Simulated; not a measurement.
## YPO₄, one structure, two calculations

Cell: a COD entry, ions relaxed with PBE at fixed cell.

```yaml
crystal:
  lattice:
    - [-3.44085, 3.44085, 3.00885]
    - [3.44085, -3.44085, 3.00885]
    - [3.44085, 3.44085, -3.00885]
  atoms:
    - { symbol: Y, position: [0.75000, 0.25000, 0.50000] }
    - { symbol: Y, position: [0.00000, 0.00000, 0.00000] }
    - { symbol: P, position: [0.50000, 0.50000, 0.00000] }
    - { symbol: P, position: [0.25000, 0.75000, 0.50000] }
    - { symbol: O, position: [0.51535, 0.33938, 0.17597] }
    - { symbol: O, position: [0.08938, 0.41341, 0.32403] }
    - { symbol: O, position: [0.16341, 0.33938, 0.82403] }
    - { symbol: O, position: [0.08938, 0.76535, 0.67597] }
    - { symbol: O, position: [0.23465, 0.91062, 0.32403] }
    - { symbol: O, position: [0.66062, 0.48465, 0.82403] }
    - { symbol: O, position: [0.58659, 0.91062, 0.67597] }
    - { symbol: O, position: [0.66062, 0.83659, 0.17597] }
```

Atoms are numbered from 1 in the order listed; like atoms form one site, named after its first atom.

First run. Level of theory: DFT, PBE, plane waves and PAW, scalar-relativistic, 420 eV cutoff, Γ-centred 5×5×5 k-points, Fermi–Dirac smearing 0.02 eV.

```csv
site,atom,V_zz (10²¹ V/m²),η
Y,1,-2.36,0.00
P,3,-0.69,0.00
O,5,9.07,0.17
```

Second run. The same atoms and settings, except that the gradients are read without the response of the frozen cores to their surroundings (frozen_core: stored), which the first run includes.

Problem. What does the second run give?

Solution. 

```csv
site,atom,V_zz,η,change of V_zz
Y,1,-2.29,0.00,+0.07
P,3,-0.87,0.00,-0.18
O,5,9.35,0.17,+0.28
```

The largest change of V_zz is on O, from 9.07 to 9.35. In per cent, |V_zz| changes by -3 on Y, +25 on P, +3 on O (all sites that start above 0.5).

At this cell the principal stresses reach 5 GPa in size with PBE, which can matter for small gradients. Without spin–orbit coupling (the program notes it for Y) the gradients can shift by some per cent, and by up to a factor of two, as the program warns.

Timing: of two timed runs behind this (inputs of 12 atoms), the shorter needed 12 s of wall time and the longer 26 s, on one thread of Arm Neoverse V2. Launch command: `dft run input.yaml --threads 1 --pin off --max-ram 2560MiB --backend cpu --events-out ev --progress --plain --runs-dir out`. The hosts were shared with other jobs. The program was a development build.
